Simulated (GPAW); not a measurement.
# CaHBr (P4/nmm) in GPAW: a series of runs

One crystal, CaHBr, is run at these levels: r2SCAN, TB-mBJ; tasks: band structure, single point.

All numbers are computed with GPAW 26.7.0; they aren't measurements. Logs are shortened: lines on timing, memory, paths and dates and some standing lists are left out, and cuts for length are marked. The log counts tension as positive stress, the text compression.

## (1) Starting point

Symmetry: P4/nmm, No. 129, tetragonal system. Conventional cell: a = 3.858 Å, b = 3.858 Å, c = 7.911 Å, α = 90.00°, β = 90.00°, γ = 90.00°. Br (site symmetry 4mm) has 4 Ca at 3.11 Å and 4 H at 3.25 Å as nearest neighbours. Ca (site symmetry 4mm) has 4 H at 2.22 Å as nearest neighbours. H (site symmetry -4m2) has 4 Ca at 2.22 Å as nearest neighbours.

## (2) Band structure, r2SCAN

Input file run.py:

```python
from ase import Atoms
from ase.dft.bandgap import bandgap
from ase.io import write
from ase.units import GPa
from gpaw import GPAW, PW

atoms = Atoms(['Br', 'Br', 'Ca', 'Ca', 'H', 'H'],
              cell=[[3.858, 0.0, 0.0],
                    [0.0, 3.858, 0.0],
                    [0.0, 0.0, 7.911]],
              scaled_positions=[[0.5, 0.0, 0.33],
                                [0.0, 0.5, 0.67],
                                [0.5, 0.0, 0.86],
                                [0.0, 0.5, 0.14],
                                [0.5, 0.5, 0.0],
                                [0.0, 0.0, 0.0]],
              pbc=True)

calc = GPAW(mode=PW(600),
            xc='MGGA_X_R2SCAN+MGGA_C_R2SCAN',
            kpts={'size': (6, 6, 3), 'gamma': True},
            occupations={'name': 'fermi-dirac', 'width': 0.05},
            nbands=33,
            convergence={'density': 1e-05, 'energy': 1e-05},
            maxiter=150,
            txt='gpaw.txt')
atoms.calc = calc
energy = atoms.get_potential_energy()
forces = atoms.get_forces()
stress = atoms.get_stress()
calc.write('gs.gpw')
write('result.traj', atoms)
print(f'Energy: {energy:.6f} eV')
print('Forces (eV/A):')
print(forces.round(4))
print('Stress (GPa):', (stress / GPa).round(3))
print('Fermi level:', round(calc.get_fermi_level(), 4), 'eV')
print(f'Gap: {bandgap(calc)[0]:.4f} eV, direct: {bandgap(calc, direct=True)[0]:.4f} eV')

path = atoms.cell.bandpath('GXMGZRAZ,XR,MA', npoints=80, eps=1e-4)
bs_calc = calc.fixed_density(kpts=path, symmetry='off', nbands=54,
                             convergence={'bands': 'CBM+6.0', 'eigenstates': 1e-6}, txt='bands.txt')
bs = bs_calc.band_structure()
bs.write('bs.json')
print(f'Gap on the path: {bandgap(bs_calc)[0]:.4f} eV')
```

Potentials or basis: GPAW PAW data sets (gpaw-data 1.2.1), pw.

Launch:

```
$ OMP_NUM_THREADS=1 python run.py
```

gpaw.txt:

```text
__  _  _
 | _ |_)|_||  |
 |__||  | ||/\| - 26.7.0

Input parameters:
  mode=PW(ecut=600.0),
  convergence={'density': 1e-05, 'energy': 1e-05},
  kpts=MonkhorstPack(size=(6, 6, 3), gamma=True),
  maxiter=150,
  nbands=33,
  occupations=Occupations(name='fermi-dirac', width=0.05),
  xc=XC(name='MGGA_X_R2SCAN+MGGA_C_R2SCAN')

Diagonalizing LCAO Hamiltonian
Converting LCAO to pw mode
   .--------.
  /|        |
 * |        |
 | | Ca     |
 |Br        |
 | |        |
 | |        |
 | |        |
 | |        |
 | | Br     |
 |Ca--------.
 |/    H   /
 H--------*

Atoms  # Å, Bohr magnetons
|   | symbol |        x |        y |        z |    initial magnetic moments |
|---|--------|----------|----------|----------|-----------------------------|
| 0 |     Br | 1.929000 | 0.000000 | 2.610630 | ( 0.0000,  0.0000,  0.0000) |
| 1 |     Br | 0.000000 | 1.929000 | 5.300370 | ( 0.0000,  0.0000,  0.0000) |
| 2 |     Ca | 1.929000 | 0.000000 | 6.803460 | ( 0.0000,  0.0000,  0.0000) |
| 3 |     Ca | 0.000000 | 1.929000 | 1.107540 | ( 0.0000,  0.0000,  0.0000) |
| 4 |      H | 1.929000 | 1.929000 | 0.000000 | ( 0.0000,  0.0000,  0.0000) |
| 5 |      H | 0.000000 | 0.000000 | 0.000000 | ( 0.0000,  0.0000,  0.0000) |

Unit cell  # Å
| periodic |        x |        y |        z |  lengths |    angles |
|----------|----------|----------|----------|----------|-----------|
|      yes | 3.858000 | 0.000000 | 0.000000 | 3.858000 | 90.000000 |
|      yes | 0.000000 | 3.858000 | 0.000000 | 3.858000 | 90.000000 |
|      yes | 0.000000 | 0.000000 | 7.911000 | 7.911000 | 90.000000 |

Number of symmetries: 8
Symmetry operations  # r_c * U_cc + t_c -> r_c
|   | kind |            matrix            |
|---|------|------------------------------|
| 0 |  E   |  1, 0, 0,  0, 1, 0,  0, 0, 1 |
| 1 |  σ   |  1, 0, 0,  0,-1, 0,  0, 0, 1 |
| 2 |  C2  |  0, 1, 0,  1, 0, 0,  0, 0,-1 |
| 3 |  S4  |  0, 1, 0, -1, 0, 0,  0, 0,-1 |
| 4 |  S4  |  0,-1, 0,  1, 0, 0,  0, 0,-1 |
| 5 |  C2  |  0,-1, 0, -1, 0, 0,  0, 0,-1 |
| 6 |  σ   | -1, 0, 0,  0, 1, 0,  0, 0, 1 |
| 7 |  C2  | -1, 0, 0,  0,-1, 0,  0, 0, 1 |

BZ-sampling:
  Number of BZ points: 108
  Number of IBZ points: 20

  Monkhorst-Pack size: [6, 6, 3]
  Monkhorst-Pack shift: [0.08333333333333333, 0.08333333333333333, 0.0]

K-points  # in reciprocal-cell coordinates
|     |                                coordinates |     weight |
|-----|--------------------------------------------|------------|
|   0 | (  0.00000000,   0.00000000,   0.00000000) | 0.00925926 |
|   1 | (  0.00000000,   0.00000000,   0.33333333) | 0.01851852 |
|   2 | (  0.16666667,   0.00000000,   0.00000000) | 0.03703704 |
|   3 | (  0.16666667,   0.00000000,   0.33333333) | 0.07407407 |
|   4 | (  0.16666667,   0.16666667,   0.00000000) | 0.03703704 |
|   5 | (  0.16666667,   0.16666667,   0.33333333) | 0.07407407 |
|   6 | (  0.33333333,   0.00000000,   0.00000000) | 0.03703704 |
|   7 | (  0.33333333,   0.00000000,   0.33333333) | 0.07407407 |
|   8 | (  0.33333333,   0.16666667,   0.00000000) | 0.07407407 |
|   9 | (  0.33333333,   0.16666667,   0.33333333) | 0.14814815 |
| ... |                                            |            |
|  19 | (  0.50000000,   0.50000000,   0.33333333) | 0.01851852 |

Plane wave coefficients: 3953
Cutoff: 600.0 eV

Spin-components: 1 (collinear spins)
Bands:           33
Projectors:      26
Spin-degeneracy: 2
Datatype:        complex128

Parallelization:
  kpt:    1
  domain: 1
  band:   1

Density:
  Valence electrons: 36.0
  Components: 1
  Grid points: [24 24 45]
  Charge: 0.0  # |e|

Potential:
  Grid points: [24 24 45]

species:
  Br:
    name:    Bromine
    Z:       35.0
    valence: 7
    core:    28
    charge:  0.0  # [|e|]
    compensation charges:
      type: gauss
      rc: 0.35  # [Å]
      lmax: 2
    cutoffs:
      filter: 1.98  # [Å]
      core: 2.38  # [Å]
    projectors
    | kind |    occ | energy [eV] | rcut [Å] |
    |------|--------|-------------|----------|
    |   4s |  2.000 |     -20.121 |    1.111 |
    |   4p |  5.000 |      -7.861 |    1.111 |
    |    s |        |       7.091 |    1.111 |
    |    p |        |      19.351 |    1.111 |
    |    d |        |       0.000 |    1.111 |

    Using partial waves for Br as LCAO basis

  Ca:
    name:    Calcium
    Z:       20.0
    valence: 10
    core:    10
    charge:  0.0  # [|e|]
    compensation charges:
      type: gauss
      rc: 0.37  # [Å]
      lmax: 2
    cutoffs:
      filter: 2.10  # [Å]
      core: 1.17  # [Å]
    projectors
    | kind |    occ | energy [eV] | rcut [Å] |
    |------|--------|-------------|----------|
    |   3s |  2.000 |     -47.086 |    1.175 |
    |   4s |  2.000 |      -3.766 |    1.175 |
    |   3p |  6.000 |     -28.008 |    1.154 |
    |    p |        |      -0.797 |    1.154 |
    |    d |        |       0.000 |    0.937 |

    Using partial waves for Ca as LCAO basis

  H:
    name:    Hydrogen
    Z:       1.0
    valence: 1
    core:    0
    charge:  0.0  # [|e|]
    compensation charges:
      type: gauss
      rc: 0.15  # [Å]
      lmax: 2
    cutoffs:
      filter: 0.85  # [Å]
      core: 0.53  # [Å]
    projectors
    | kind |    occ | energy [eV] | rcut [Å] |
    |------|--------|-------------|----------|
    |   1s |  1.000 |      -6.494 |    0.476 |
    |    s |        |      20.717 |    0.476 |
    |    p |        |       0.000 |    0.476 |

    Using partial waves for H as LCAO basis

Reference energy: -178851.214247  # eV

eigensolver:
  PPCG
  Converge bands: occupied
  niter=2

density mixing:
  MSR1-Mixer
  Pratt-step length: 0.05
  Maximum mixing coefficient: 0.75
  Old densities: 10
  SVD Regularization: 0.005
  Good broyden scale: 1.0
  Trust region scale: 1.0
  Backstep threshold: 4.0
  History deletion threshold: 6.0
  Fourier metric: weight=20.0, sigma=0.015

occupation numbers:
  Fermi-Dirac:
    width: 0.0500  # eV

poisson solver:
  ecut: 4800.0  # eV

xc functional:
  name: MGGA_X_R2SCAN+MGGA_C_R2SCAN with 2 nearest neighbor stencil

convergence criteria:
[... 6 lines left out ...]
|iter     | |      energy | eigst |  dens |
|---------|-|-------------|-------|-------|
|iter:   1| |  -62.560552 | +0.33 |       |
|iter:   2| |  -53.126254 | -1.20 | -1.18 |
|iter:   3| |  -54.215728 | -1.26 | -1.18 |
|iter:   4| |  -52.503495 | -1.42 | -1.04 |
|iter:   5| |  -52.308059 | -2.44 | -1.52 |
|iter:   6| |  -52.307031 | -3.52 | -1.99 |
|iter:   7| |  -52.308169 | -4.31 | -2.45 |
|iter:   8| |  -52.308209 | -5.47 | -3.01 |
|iter:   9| |  -52.308210c| -6.94 | -3.81 |
|iter:  10| |  -52.308210c| -8.38c| -4.58 |
|iter:  11| |  -52.308210c| -8.36c| -5.18c|

Converged in 11 steps
Energy contributions relative to reference atoms: (reference = -178851.214247)

Energy contributions:
  Kinetic:          19.727121
  Coulomb:         -14.631219
  Zero:             -1.615932
  External:          0.000000
  Xc:              -55.788180
  Entropy:           0.000000
  Spinorbit:         0.000000
  ----------------------------
  Free energy:     -52.308210
  Extrapolated:    -52.308210

dipole moment: (-29.956760, -29.956760, -7.763783)  # |e|*Ang

Fermi level: 4.322
Eigenvalues  # (at kpt = [0.000, 0.000, 0.000])
| band index |      eig [eV] | occ [0-2] |
|------------|---------------|-----------|
|          0 |       -38.470 |     2.000 |
|        ... |               |           |
|         10 |        -2.074 |     2.000 |
|         11 |         0.815 |     2.000 |
|         12 |         0.994 |     2.000 |
|         13 |         1.054 |     2.000 |
|         14 |         1.192 |     2.000 |
|         15 |         1.192 |     2.000 |
[... 8 lines left out ...]
|         24 |         8.769 |     0.000 |
|         25 |         9.510 |     0.000 |
|        ... |               |           |
|         32 |        13.163 |     0.000 |

Gap: 4.457 eV
Transition (v -> c):
  (s=0, k=1, n=17, [0.00, 0.00, 0.33]) -> (s=0, k=18, n=18, [0.50, 0.50, 0.00])
Direct/indirect transitions are different
Direct gap: 4.921 eV
Transition at: (s=0, k=1, n=17, [0.00, 0.00, 0.33])

Forces  # eV/Ang
|       x |       y |        z |
|---------|---------|----------|
| 0.00000 | 0.00000 | -0.56645 |  # Br   0
| 0.00000 | 0.00000 |  0.56645 |  # Br   1
| 0.00000 | 0.00000 | -1.27930 |  # Ca   2
| 0.00000 | 0.00000 |  1.27930 |  # Ca   3
| 0.00000 | 0.00000 |  0.00000 |  # H    4
| 0.00000 | 0.00000 |  0.00000 |  # H    5

Stress tensor  # eV/Ang^3
|         x |         y |         z |
|-----------|-----------|-----------|
| -0.005826 |  0.000000 |  0.000000 |
|  0.000000 | -0.005826 |  0.000000 |
|  0.000000 |  0.000000 | -0.005749 |

# Writing to gs.gpw (mode='')
```

It took 9.6 min on 1 thread of Arm Neoverse V2, shared host; peak memory 0.7 GiB.

Results:

| Quantity | Value |
| --- | --- |
| Free energy | -52.3082 eV |
| Pressure | 0.9 GPa |
| Largest force | 1.279 eV/Å |
| Band gap on the k mesh | 4.46 eV, indirect (least direct gap 4.92 eV) |
| Band gap along the path | 4.27 eV, indirect (least direct gap 4.71 eV) |

Forces on the atoms (eV/Å):
```
Br   0.000  0.000 -0.566
Br   0.000  0.000  0.566
Ca   0.000  0.000 -1.279
Ca   0.000  0.000  1.279
H    0.000  0.000  0.000
H    0.000  0.000  0.000
```

Levels at the corners of the path, in eV from the valence-band top:
| point | band 14 | band 15 | band 16 | band 17 | band 18 | band 19 | band 20 | band 21 | band 22 | band 23 |
| --- | --- | --- | --- | --- | --- | --- | --- | --- | --- | --- |
| Γ | -1.16 | -1.02 | -1.02 | -0.60 | -0.60 | 4.70 | 4.79 | 5.44 | 5.44 | 6.26 |
| X | -2.36 | -0.73 | -0.73 | -0.54 | -0.54 | 4.98 | 4.98 | 5.43 | 5.43 | 6.34 |
| M | -1.97 | -1.67 | -1.67 | -1.52 | -1.52 | 4.27 | 4.27 | 6.96 | 6.96 | 7.47 |
| Γ | -1.16 | -1.02 | -1.02 | -0.60 | -0.60 | 4.70 | 4.79 | 5.44 | 5.44 | 6.26 |
| Z | -1.05 | -1.05 | -0.58 | -0.58 | 0.00 | 4.71 | 4.73 | 5.44 | 5.44 | 6.03 |
| R | -1.62 | -1.15 | -1.15 | -0.73 | -0.73 | 5.39 | 5.39 | 5.52 | 5.52 | 6.46 |
| A | -2.21 | -1.57 | -1.57 | -1.47 | -1.47 | 4.91 | 4.91 | 6.27 | 6.27 | 7.20 |
| Z | -1.05 | -1.05 | -0.58 | -0.58 | 0.00 | 4.71 | 4.73 | 5.44 | 5.44 | 6.03 |
| X | -2.36 | -0.73 | -0.73 | -0.54 | -0.54 | 4.98 | 4.98 | 5.43 | 5.43 | 6.34 |
| R | -1.62 | -1.15 | -1.15 | -0.73 | -0.73 | 5.39 | 5.39 | 5.52 | 5.52 | 6.46 |
| M | -1.97 | -1.67 | -1.67 | -1.52 | -1.52 | 4.27 | 4.27 | 6.96 | 6.96 | 7.47 |
| A | -2.21 | -1.57 | -1.57 | -1.47 | -1.47 | 4.91 | 4.91 | 6.27 | 6.27 | 7.20 |

Caveat: the PAW data sets were made with another functional, which shifts forces and pressure a little; the mesh misses the band edges, which the band path finds closer together. r2SCAN opens gaps a little over a GGA but as a rule still falls short of measured ones.

## (3) Single point, TB-mBJ

Input file run.py:

```python
from ase import Atoms
from ase.dft.bandgap import bandgap
from ase.io import write
from gpaw import GPAW, PW

atoms = Atoms(['Br', 'Br', 'Ca', 'Ca', 'H', 'H'],
              cell=[[3.858, 0.0, 0.0],
                    [0.0, 3.858, 0.0],
                    [0.0, 0.0, 7.911]],
              scaled_positions=[[0.5, 0.0, 0.33],
                                [0.0, 0.5, 0.67],
                                [0.5, 0.0, 0.86],
                                [0.0, 0.5, 0.14],
                                [0.5, 0.5, 0.0],
                                [0.0, 0.0, 0.0]],
              pbc=True)

calc = GPAW(mode=PW(600),
            xc='TB09',
            kpts={'size': (6, 6, 4), 'gamma': True},
            occupations={'name': 'fermi-dirac', 'width': 0.05},
            nbands=33,
            convergence={'density': 1e-05, 'energy': 1e-05},
            eigensolver='cg',
            maxiter=150,
            txt='gpaw.txt')
atoms.calc = calc
energy = atoms.get_potential_energy()
calc.write('gs.gpw')
write('result.traj', atoms)
print('Fermi level:', round(calc.get_fermi_level(), 4), 'eV')
print(f'Gap: {bandgap(calc)[0]:.4f} eV, direct: {bandgap(calc, direct=True)[0]:.4f} eV')
```

Potentials or basis: GPAW PAW data sets for LDA (gpaw-data 1.2.1), pw.

Launch:

```
$ OMP_NUM_THREADS=1 python run.py
```

Wall time 3.7 min (1 thread of Arm Neoverse V2, shared host); peak memory 0.34 GiB.

Results (log left out):

```yaml
Band_gap_on_the_k_mesh: 4.99 eV, indirect (least direct gap 5.02 eV)
```

Levels at points of the mesh, in eV from the valence-band top:
| k point | band 16 | band 17 | band 18 | band 19 | band 20 | band 21 |
| --- | --- | --- | --- | --- | --- | --- |
| (0.00, 0.00, 0.00) | -0.81 | -0.45 | -0.45 | 5.08 | 5.23 | 5.59 |
| (0.00, 0.00, 0.50) | -0.43 | -0.43 | 0.00 | 5.02 | 5.24 | 5.59 |
| (0.50, 0.00, 0.00) | -0.56 | -0.51 | -0.51 | 5.44 | 5.44 | 5.58 |
| (0.50, 0.00, 0.50) | -0.94 | -0.56 | -0.56 | 5.65 | 5.65 | 5.68 |
| (0.50, 0.50, 0.00) | -1.65 | -1.18 | -1.18 | 4.99 | 4.99 | 7.12 |
| (0.50, 0.50, 0.50) | -1.41 | -1.21 | -1.21 | 5.39 | 5.39 | 6.88 |

Caveat: a model potential gives levels but no total energy; the PAW data sets were made with another functional, which shifts forces and pressure a little.
